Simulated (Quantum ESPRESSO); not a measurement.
Crystal: GaN.

```
Ga N
1.0
     0.00000    2.25350    2.25350
     2.25350    0.00000    2.25350
     2.25350    2.25350    0.00000
Ga N
1 1
Direct
  0.00000 0.00000 0.00000
  0.25000 0.25000 0.25000
```

The cell is a database's computed one.

Program: Quantum ESPRESSO 7.5. Alike in all runs: task single point; level PBE0; potentials or basis SG15 PBE 1.2; no spin polarisation; cell as given; k mesh 4 × 4 × 4; cutoff (eV) 1197; smearing fixed; the mesh is coarse, so values aren't converged.

Order these runs on this cell by their band gap on the k mesh, lowest first.
A. share of exact exchange 0.5
B. share of exact exchange 0.1
C. share of exact exchange 0.05
D. share of exact exchange 0.25
E. share of exact exchange 0.15

C (2.11 eV), B (2.46 eV), E (2.82 eV), D (3.55 eV), A (5.44 eV).

Caveats: all runs use coarse meshes.

Runs at the PBE level aren't shown here.

Timing: 4 timed runs behind this (PBE0 single point; inputs of 2 atoms) needed 53 s to 1.7 min of wall time each, on 2 MPI ranks of Arm Neoverse V2. Launch command: `OMP_NUM_THREADS=1 mpirun -n 2 pw.x -nk 2 -in pw.in > pw.out`. The hosts were shared with other jobs, which can slow a run.
